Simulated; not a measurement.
# MnNi3 (Pm-3m): reference runs

Aim: a first look at MnNi3 with PBE, on the cell as given and on a disturbed one.

Program: an electronic-structure code. These are calculated values, not measurements. Logs are shortened: lines on timing, memory, paths and dates and some standing lists are left out, and cuts for length are marked.

**1. The crystal as given**

Symmetry: Pm-3m, No. 221, cubic system. The conventional cell has a = 3.593 Å, b = 3.593 Å, c = 3.593 Å, α = 90.00°, β = 90.00°, γ = 90.00°. Ni (site symmetry 4/mmm) is surrounded by 8 Ni at 2.54 Å and 4 Mn at 2.54 Å. Mn (site symmetry m-3m) has 12 Ni at 2.54 Å as nearest neighbours.

**2. Single point, PBE, collinear spin, ferromagnetic start**

File input.yaml:

```yaml
crystal:
  lattice:
    - [3.593, 0.0, 0.0]
    - [0.0, 3.593, 0.0]
    - [0.0, 0.0, 3.593]
  atoms:
    - { symbol: Ni, position: [0.5, 0.5, 0.0], spin: 1.0 }
    - { symbol: Ni, position: [0.5, 0.0, 0.5], spin: 1.0 }
    - { symbol: Ni, position: [0.0, 0.5, 0.5], spin: 1.0 }
    - { symbol: Mn, position: [0.0, 0.0, 0.0], spin: 4.0 }
kpoints:
  mp_grid: { grid: [7, 7, 7] }
scf:
  occupations: { method: fermi_dirac, width: 0.05 }
hamiltonian:
  xc: pbe
  pseudopotentials: { kind: all_electron, lapw: { basis_error: 0.001 } }
magnetization:
  spin_polarized: true
output:
  forces: true
  stress: true
  eigenvalues: true
  populations: true
```

Potentials or basis: all-electron LAPW, scalar-relativistic.

The run is started by

```console
$ dft run input.yaml --threads 4 --pin off --max-ram 12288MiB --backend cpu --events-out ev --progress --plain --runs-dir out
```

The program printed:

```text
Warning: RAYON_NUM_THREADS=4 ignored (pool sized by the plan → 4); use --threads N
Ni: projections on atomic orbitals take those of the free atom 1s2 2s2 2p6 3s2 3p6 3d8 4s2, of charge +0.00 (hamiltonian.pseudopotentials.projection_atoms)
Mn: projections on atomic orbitals take those of the free atom 1s2 2s2 2p6 3s2 3p6 3d5 4s2, of charge +0.00 (hamiltonian.pseudopotentials.projection_atoms)
LAPW: plane waves up to 8.807 Å⁻¹, error target 1.0e-3 eV per atom; small_component_spin mean_spin; Mn in spheres of 1.270 Å, 15 of its electrons in bands, Dirac shells []; Ni in spheres of 1.270 Å, 18 of its electrons in bands, Dirac shells [] (how accurate: hamiltonian.pseudopotentials.lapw.basis_error, Limitations)
Engine: dft, aarch64-unknown-linux-gnu
Pseudopotentials: kind: all_electron
Pseudopotential: Ni, LAPW, valence charge 18, lapw/all_electron/scalar/gaussian/Ni, Koelling and Harmon's equation, gaussian nucleus
Pseudopotential: Mn, LAPW, valence charge 15, lapw/all_electron/scalar/gaussian/Mn, Koelling and Harmon's equation, gaussian nucleus
Functional definition: PBE
  parameter kappa = 0.804
  parameter beta = 0.06672455060314922
  exchange = pbe_x(kappa = kappa, mu = beta*pi^2/3)
  correlation = pbe_c(beta = beta)
Crystal: 4 atoms, lattice volume = 46.384 Å³
Basis set: ecut = 295.517221836098 eV, 515 PW (Γ), exchange–correlation at level 2
Bands: 46, of which v1, the nominal top of the filled ones, is band 35 counted from 1 (34 counted from 0)
Symmetry: 48 space group operations
Space group: Pm-3m (ITA 221), of the structure as read, at distance tolerance 3.6e-5 Å
Magnetic group: BNS 221.92 (UNI 1594), of the structure as read, at distance tolerance 3.6e-5 Å
k-points: 20 of 343
Non-local potential: Ni, projectors of the file, none
Non-local potential: Mn, projectors of the file, none
Initial density: superposition of atomic densities (chi_scale 0.1, normalization cell)
Starting moments: Σ|m| = 7 μB on 4 of 4 sites
Initial wavefunctions: plane waves of lowest kinetic energy (no species holds an atomic orbital)
Functional: x = pbe(κ = 0.804, μ = 0.2195149727645171), c = pbe(β = 0.06672455060314922)
iter 1 solved again at ethr=2.36e-4 eV; its pass at ethr=1.00e-1 eV (dr2=1.63e-1 eV) is discarded
SCF iter   1: F=—  HF=-155677.098876 eV  |F-HF|=—  |Δ(HF+E_count)|=         —  Δρ=2.57e-2 (↑2.54e-2 ↓2.57e-2)  dr2=1.62e-1  dr2_m=2.53e-1  M=4.857 μB ∫|m|=5.080 μB  β_m=0.30  ethr=2.36e-4  ⟨swp⟩=2.7  Hψ=12986  notcnv=0
Mixer restart at iter 1: flushing history
preconditioner: auto → Kerker (q_TF=auto, 2.915 Å⁻¹)  [metal: Δε(μ)=0.010 eV  Ē_g=9.103 eV  σ=0.050 eV  W_gap=0.05  n_scr=18 (ndim 8)  ℏωp=33.2 eV  f_vac=0.000  D(μ)=4.42/eV (n_scr^D=56)]
spin=Collinear: Kerker preconditioning applied to the charge; magnetization (m = ρ↑ − ρ↓) channel mixes plain (no charge-response kernel on spin).
SCF iter   2: F=—  HF=-155677.112465 eV  |F-HF|=—  |Δ(HF+E_count)|=   1.36e-2  Δρ=1.60e-2 (↑1.57e-2 ↓1.60e-2)  dr2=1.89e-2  dr2_m=1.03e-1  M=4.971 μB ∫|m|=5.259 μB  β_m=0.46  ethr=2.35e-4  ⟨swp⟩=2.0  Hψ=5497  notcnv=0
SCF iter   3: F=—  HF=-155677.195206 eV  |F-HF|=—  |Δ(HF+E_count)|=   8.27e-2  Δρ=1.10e-2 (↑1.05e-2 ↓1.10e-2)  dr2=1.45e-1  dr2_m=3.17e-2  M=4.706 μB ∫|m|=5.081 μB  β_m=0.40  ethr=2.74e-5  ⟨swp⟩=3.0  Hψ=5748  notcnv=0
SCF iter   4: F=—  HF=-155677.160980 eV  |F-HF|=—  |Δ(HF+E_count)|=   3.42e-2  Δρ=1.37e-3 (↑1.23e-3 ↓1.37e-3)  dr2=3.01e-3  dr2_m=1.73e-4  M=4.860 μB ∫|m|=5.300 μB  β_m=0.38  ethr=2.74e-5  ⟨swp⟩=2.5  Hψ=5501  notcnv=0
SCF iter   5: F=—  HF=-155677.163706 eV  |F-HF|=—  |Δ(HF+E_count)|=         —  Δρ=1.16e-3 (↑1.05e-3 ↓1.16e-3)  dr2=2.87e-3  dr2_m=8.98e-5  M=4.863 μB ∫|m|=5.310 μB  β_m=0.69  ethr=4.37e-6  ⟨swp⟩=2.0  Hψ=5096  notcnv=0
the basis was enlarged: its passes take 2.3 MiB over the memory plan, 4 of 4 planned eigensolver slots
SCF iter   6: F=—  HF=-155677.166107 eV  |F-HF|=—  |Δ(HF+E_count)|=   2.40e-3  Δρ=6.38e-4 (↑6.38e-4 ↓5.49e-4)  dr2=7.72e-4  dr2_m=4.26e-5  M=4.873 μB ∫|m|=5.344 μB  β_m=0.68  ethr=4.16e-6  ⟨swp⟩=2.0  Hψ=5096  notcnv=0
iter 7 solved again at ethr=6.33e-8 eV; its pass at ethr=1.12e-6 eV (dr2=4.37e-5 eV) is discarded
SCF iter   7: F=—  HF=-155677.165782 eV  |F-HF|=—  |Δ(HF+E_count)|=   3.24e-4  Δρ=1.27e-4 (↑1.03e-4 ↓1.27e-4)  dr2=4.36e-5  dr2_m=2.01e-7  M=4.886 μB ∫|m|=5.371 μB  β_m=0.82  ethr=6.33e-8  ⟨swp⟩=2.0  Hψ=8728  notcnv=0
SCF iter   8: F=—  HF=-155677.165861 eV  |F-HF|=—  |Δ(HF+E_count)|=   7.91e-5  Δρ=8.09e-5 (↑8.09e-5 ↓6.17e-5)  dr2=1.70e-5  dr2_m=2.80e-7  M=4.885 μB ∫|m|=5.370 μB  β_m=0.91  ethr=6.32e-8  ⟨swp⟩=2.0  Hψ=5090  notcnv=0
SCF iter   9: F=—  HF=-155677.165862 eV  |F-HF|=—  |Δ(HF+E_count)|=   1.04e-6  Δρ=2.41e-5 (↑2.41e-5 ↓2.12e-5)  dr2=1.90e-6  dr2_m=2.23e-8  M=4.886 μB ∫|m|=5.371 μB  β_m=0.96  ethr=2.47e-8  ⟨swp⟩=2.0  Hψ=5090  notcnv=0
SCF iter  10: F=—  HF=-155677.165863 eV  |F-HF|=—  |Δ(HF+E_count)|=   3.64e-7  Δρ=2.98e-6 (↑2.98e-6 ↓2.98e-6)  dr2=1.82e-8  dr2_m=7.73e-10  M=4.887 μB ∫|m|=5.371 μB  β_m=0.98  ethr=2.75e-9  ⟨swp⟩=2.0  Hψ=5090  notcnv=0
SCF iter  11: F=—  HF=-155677.165863 eV  |F-HF|=—  |Δ(HF+E_count)|=   1.55e-8  Δρ=3.81e-6 (↑3.39e-6 ↓3.81e-6)  dr2=4.92e-8  dr2_m=7.59e-10  M=4.887 μB ∫|m|=5.371 μB  β_m=0.83  ethr=2.64e-11  ⟨swp⟩=2.1  Hψ=5093  notcnv=0
SCF iter  12: F=-155677.165863 eV  HF=-155677.165863 eV  |F-HF|=2.88e-8  |Δ(HF+E_count)|=   4.42e-9  Δρ=1.97e-6 (↑1.33e-6 ↓1.97e-6)  dr2=8.45e-9  dr2_m=1.46e-10  M=4.887 μB ∫|m|=5.371 μB  ethr=2.64e-11  ⟨swp⟩=2.0  Hψ=5090  notcnv=0
SCF 1 converged in 12 iterations: F = -155677.165863 eV  dr2 = 8.45e-9
SCF converged after 12 iterations
Magnetization: 4.8868 μB (36.9434 up, 32.0566 down)
Absolute magnetization: 5.3712 μB (∫|ρ↑−ρ↓|)
Spin contamination: 0.1772 ħ² per cell (⟨S²⟩ above its minimum at these occupations)
Per-site moments (μB) at R_I (Å): [(0.552508245525658, 1.2703173134724268), (0.552508245525658, 1.2703173134724268), (0.552508245525658, 1.2703173134724268), (3.297011185209355, 1.2703173134724268)]
Free energy (F): -155677.165863 eV
Harris-Foulkes:  -155677.165863 eV  (|F-HF|=2.88e-8)
Internal energy: -155677.140155 eV  (E = F + TS)
E sigma→0 (E₀):  -155677.153009 eV
Entropy (-TS):   -0.025708 eV (-6.427 meV/atom)
Fermi energy:    17.405765 eV
--- Per-component energies (eV) ---
  E_band       = -1082.157699
  E_kinetic    = 158062.161916
  E_xc         = -6616.555322
  E_electrostatic = -307122.746749  (all electrons and nuclei)
  E_smearing   = -0.025708  (= −TS)
  E_closure    = 0.000000  (closes the sum)
  E_atoms      = -155646.004031  (free atoms, spherical and without spin; not in F)
  Σ components = -155677.165863   (vs F -155677.165863, Δ=0.00e0)
  Basis errors (estimates in eV, not in F): energy 2.1e-4 per atom: plane waves 1.7e-4 (1.2e-4 summed), levels above the bands 5.0e-116, relativity 5.4e-9, radial functions 4.2e-5, core shells 8.9e-9; eigenvalues (radial functions only) 6.4e-7; not estimated: angular momenta, meshes, grids; target (lapw.basis_error) 1.0e-3; muffin-tin radii Mn 1.270 Å, Ni 1.270 Å
--- Forces (eV/Å), atoms counted from 1 ---
  atom   1  Ni     0.00000000     0.00000000    -0.00000000
  atom   2  Ni    -0.00000000    -0.00000000    -0.00000000
  atom   3  Ni     0.00000000     0.00000000    -0.00000000
  atom   4  Mn    -0.00000000     0.00000000     0.00000000
  max |Σ_I F_I| component: 2.33e-30 eV/Å
--- Stress (GPa, compression-positive) ---
       -4.015042       0.000000       0.000000
        0.000000      -4.015042       0.000000
        0.000000       0.000000      -4.015042
  P = ⅓ Tr σ = -4.0150 GPa (-40.150 kbar)
--- Band table (eV; the first three rows and the last of 40) ---
  k-point 0 ↑: bands = ["-86.0368", "-86.0119", "-86.0119", "-63.1000", "-46.4621", "-46.4621", "-46.4621", "-46.3915", "-46.3915", "-46.3915", "-46.3460", "-46.3460", "-46.3460", "-31.8362", "-31.8362", "-31.8362", "8.7986", "12.7097", "12.7097", "13.2787", "13.4250", "13.4250", "13.4250", "15.2177", "15.2177", "15.2177", "16.3210", "16.3210", "16.8004", "16.9550", "16.9550", "16.9550", "17.1767", "17.1767", "17.5234", "17.5234", "17.5234", "19.8376", "19.8376", "19.8376", "26.3510", "26.3510", "26.8592", "31.1622", "31.1622", "31.1622"]
  k-point 1 ↑: bands = ["-86.0357", "-86.0130", "-86.0119", "-63.1000", "-46.4588", "-46.4588", "-46.4565", "-46.3924", "-46.3924", "-46.3917", "-46.3519", "-46.3483", "-46.3483", "-31.8377", "-31.8363", "-31.8363", "9.0557", "12.7773", "12.8406", "13.3696", "13.5065", "13.5159", "13.5159", "15.1212", "15.2924", "15.2924", "16.2319", "16.3554", "16.5795", "16.5795", "16.7153", "16.9552", "17.0601", "17.1054", "17.2004", "17.2004", "17.5226", "18.7015", "20.6112", "20.6112", "26.4122", "26.6928", "28.1367", "30.3284", "30.3284", "30.3961"]
  k-point 2 ↑: bands = ["-86.0328", "-86.0159", "-86.0119", "-63.0999", "-46.4504", "-46.4504", "-46.4409", "-46.3953", "-46.3953", "-46.3922", "-46.3682", "-46.3538", "-46.3538", "-31.8410", "-31.8365", "-31.8365", "9.8019", "12.7725", "13.1755", "13.6371", "13.7385", "13.7901", "13.7901", "14.8555", "15.5115", "15.5115", "15.7314", "15.7314", "15.9939", "16.4415", "16.4687", "16.7146", "16.7700", "16.7700", "16.9294", "16.9482", "16.9556", "17.5210", "22.1657", "22.1657", "26.6221", "26.8552", "28.2533", "28.2533", "29.0112", "29.9466"]
  k-point 19 ↓: bands = ["-85.2527", "-85.2514", "-85.2514", "-59.5146", "-45.7244", "-45.7199", "-45.7199", "-45.7182", "-45.6225", "-45.6225", "-45.6217", "-45.5771", "-45.5771", "-28.3322", "-28.3319", "-28.3319", "13.2612", "13.5108", "13.5108", "13.6329", "15.7805", "15.7805", "15.8193", "15.9086", "16.0560", "16.0560", "16.2869", "16.2869", "16.5623", "16.8010", "16.8010", "17.1511", "17.6682", "18.1430", "18.1430", "19.0039", "19.0039", "19.5182", "19.9287", "19.9287", "24.2015", "24.2015", "24.4932", "25.3276", "37.4765", "37.4765"]
--- Löwdin populations: 4 sites ---
  site symbol       q [e]    m [muB]
     0     Ni     27.7895     0.5387
     1     Ni     27.7895     0.5387
     2     Ni     27.7895     0.5387
     3     Mn     24.7601     3.4280
  spilling = 0.007995 (of n_electrons = 109.000000)
```

It took 12 s on 4 threads of Arm Neoverse V2, shared host; peak memory 0.62 GiB.

Results:

| Quantity | Value |
| --- | --- |
| Free energy | -155677.1659 eV |
| Pressure | -4.0 GPa |
| Band gap on the k mesh | none (metal or under the smearing width) |
| Net moment | 4.89 μB per cell |
| Absolute moment | 5.37 μB per cell |
| Site moments | Ni +0.55; Mn +3.30 μB |

**3. Single point, PBE, collinear spin, ferromagnetic start (atoms moved at random, drawn with an rms of 0.05 Å)**

File input.yaml:

```yaml
crystal:
  lattice:
    - [3.593, 0.0, 0.0]
    - [0.0, 3.593, 0.0]
    - [0.0, 0.0, 3.593]
  atoms:
    - { symbol: Ni, position: [0.502492, 0.500543, 0.003239], spin: 1.0 }
    - { symbol: Ni, position: [0.49944, 0.011367, 0.492489], spin: 1.0 }
    - { symbol: Ni, position: [-0.01076, 0.50058, 0.496194], spin: 1.0 }
    - { symbol: Mn, position: [-0.001213, 0.001257, 0.003415], spin: 4.0 }
kpoints:
  mp_grid: { grid: [7, 7, 7] }
scf:
  occupations: { method: fermi_dirac, width: 0.05 }
hamiltonian:
  xc: pbe
  pseudopotentials: { kind: all_electron, lapw: { basis_error: 0.001 } }
magnetization:
  spin_polarized: true
output:
  forces: true
  stress: true
  eigenvalues: true
  populations: true
```

Potentials or basis: all-electron LAPW, scalar-relativistic.

The run is started by

```console
$ dft run input.yaml --threads 4 --pin off --max-ram 12288MiB --backend cpu --events-out ev --progress --plain --runs-dir out
```

The program printed:

```text
Warning: RAYON_NUM_THREADS=4 ignored (pool sized by the plan → 4); use --threads N
Ni: projections on atomic orbitals take those of the free atom 1s2 2s2 2p6 3s2 3p6 3d8 4s2, of charge +0.00 (hamiltonian.pseudopotentials.projection_atoms)
Mn: projections on atomic orbitals take those of the free atom 1s2 2s2 2p6 3s2 3p6 3d5 4s2, of charge +0.00 (hamiltonian.pseudopotentials.projection_atoms)
LAPW: plane waves up to 9.036 Å⁻¹, error target 1.0e-3 eV per atom; small_component_spin mean_spin; Mn in spheres of 1.243 Å, 15 of its electrons in bands, Dirac shells []; Ni in spheres of 1.243 Å, 18 of its electrons in bands, Dirac shells [] (how accurate: hamiltonian.pseudopotentials.lapw.basis_error, Limitations)
Engine: dft, aarch64-unknown-linux-gnu
Pseudopotentials: kind: all_electron
Pseudopotential: Ni, LAPW, valence charge 18, lapw/all_electron/scalar/gaussian/Ni, Koelling and Harmon's equation, gaussian nucleus
Pseudopotential: Mn, LAPW, valence charge 15, lapw/all_electron/scalar/gaussian/Mn, Koelling and Harmon's equation, gaussian nucleus
[... 71 lines left out ...]
  P = ⅓ Tr σ = -3.7253 GPa (-37.253 kbar)
--- Band table (eV; the first three rows and the last of 344) ---
  k-point 0 ↑: bands = ["-86.0388", "-86.0136", "-86.0131", "-63.0975", "-46.4668", "-46.4639", "-46.4634", "-46.3938", "-46.3938", "-46.3922", "-46.3476", "-46.3470", "-46.3466", "-31.8345", "-31.8338", "-31.8336", "8.7986", "12.7086", "12.7090", "13.2732", "13.4173", "13.4247", "13.4251", "15.2116", "15.2179", "15.2199", "16.3141", "16.3165", "16.7991", "16.9506", "16.9514", "16.9558", "17.1711", "17.1733", "17.5195", "17.5225", "17.5232", "19.8441", "19.8467", "19.8488", "26.3431", "26.3441", "26.8518", "31.1689", "31.1714", "31.1764"]
  k-point 1 ↑: bands = ["-86.0377", "-86.0146", "-86.0132", "-63.0975", "-46.4632", "-46.4602", "-46.4587", "-46.3959", "-46.3946", "-46.3912", "-46.3535", "-46.3492", "-46.3489", "-31.8354", "-31.8343", "-31.8339", "9.0557", "12.7760", "12.8393", "13.3630", "13.4980", "13.5153", "13.5171", "15.1196", "15.2900", "15.2923", "16.2205", "16.3490", "16.5741", "16.5779", "16.7180", "16.9512", "17.0607", "17.1045", "17.1989", "17.2051", "17.5223", "18.7096", "20.6147", "20.6178", "26.4039", "26.6839", "28.1313", "30.3347", "30.3376", "30.4037"]
  k-point 2 ↑: bands = ["-86.0347", "-86.0175", "-86.0132", "-63.0975", "-46.4550", "-46.4518", "-46.4436", "-46.4000", "-46.3974", "-46.3904", "-46.3696", "-46.3545", "-46.3541", "-31.8386", "-31.8346", "-31.8341", "9.8016", "12.7709", "13.1729", "13.6288", "13.7291", "13.7884", "13.7904", "14.8557", "15.5068", "15.5094", "15.7183", "15.7296", "15.9921", "16.4316", "16.4700", "16.7163", "16.7692", "16.7752", "16.9395", "16.9522", "16.9623", "17.5208", "22.1652", "22.1677", "26.6098", "26.8408", "28.2638", "28.2669", "29.0151", "29.9551"]
  k-point 171 ↓: bands = ["-85.2611", "-85.2514", "-85.2457", "-59.5131", "-45.7096", "-45.6954", "-45.6931", "-45.6778", "-45.6549", "-45.6455", "-45.6438", "-45.5965", "-45.5913", "-28.3331", "-28.3262", "-28.3254", "11.4680", "12.7677", "14.4626", "14.7654", "14.7939", "15.0096", "15.0143", "15.4247", "15.5043", "15.7339", "16.1216", "16.2835", "16.5332", "16.7423", "16.8855", "16.9522", "17.6156", "18.5059", "18.6497", "18.8829", "19.2985", "19.5580", "23.1240", "23.2716", "25.0706", "25.2042", "29.7512", "29.9695", "30.8892", "31.1076"]
--- Löwdin populations: 4 sites ---
  site symbol       q [e]    m [muB]
     0     Ni     27.7896     0.5397
     1     Ni     27.7895     0.5394
     2     Ni     27.7896     0.5394
     3     Mn     24.7602     3.4281
  spilling = 0.007992 (of n_electrons = 109.000000)
```

populations.tsv:

```text
# site	symbol	l	j	q_up	q_dn
# orbitals = lowdin
# n_electrons = 109.000000
# spilling = 0.007992
# projection_atom_Ni: 1s2 2s2 2p6 3s2 3p6 3d8 4s2
# projection_atom_Mn: 1s2 2s2 2p6 3s2 3p6 3d5 4s2
0	Ni	0_1S	-	0.999996	0.999996
0	Ni	0_2S	-	0.999773	0.999769
0	Ni	0_3S	-	0.994395	0.994323
0	Ni	0_4S	-	0.465214	0.513859
0	Ni	1_2P	-	2.999998	2.999998
0	Ni	1_3P	-	2.999360	2.999201
0	Ni	2_3D	-	4.705938	4.117794
1	Ni	0_1S	-	0.999996	0.999996
1	Ni	0_2S	-	0.999773	0.999769
1	Ni	0_3S	-	0.994391	0.994318
1	Ni	0_4S	-	0.465173	0.513817
1	Ni	1_2P	-	2.999998	2.999998
1	Ni	1_3P	-	2.999359	2.999199
1	Ni	2_3D	-	4.705779	4.117948
2	Ni	0_1S	-	0.999996	0.999996
2	Ni	0_2S	-	0.999773	0.999769
2	Ni	0_3S	-	0.994395	0.994323
2	Ni	0_4S	-	0.465179	0.513835
2	Ni	1_2P	-	2.999998	2.999998
2	Ni	1_3P	-	2.999360	2.999201
2	Ni	2_3D	-	4.705794	4.117989
3	Mn	0_1S	-	0.999994	0.999995
3	Mn	0_2S	-	0.999685	0.999716
3	Mn	0_3S	-	0.991760	0.992721
3	Mn	0_4S	-	0.491669	0.510995
3	Mn	1_2P	-	2.999996	2.999996
3	Mn	1_3P	-	2.998771	2.998672
3	Mn	2_3D	-	4.612288	1.163926
```

It took 2.9 min on 4 threads of Arm Neoverse V2, shared host; peak memory 1.9 GiB.

Results:

```yaml
Free_energy: -155677.1432 eV
Pressure: -3.7 GPa
Largest_force: 0.474 eV/Å
Band_gap_on_the_k_mesh: none (metal or under the smearing width)
Net_moment: 4.89 μB per cell
Absolute_moment: 5.37 μB per cell
Site_moments: Ni +0.56; Mn +3.28 μB
```

Forces in eV/Å, atoms in the order of the input:
```
Ni  -0.247  0.164 -0.253
Ni  -0.146 -0.322  0.316
Ni   0.346  0.162  0.192
Mn   0.047 -0.004 -0.255
```
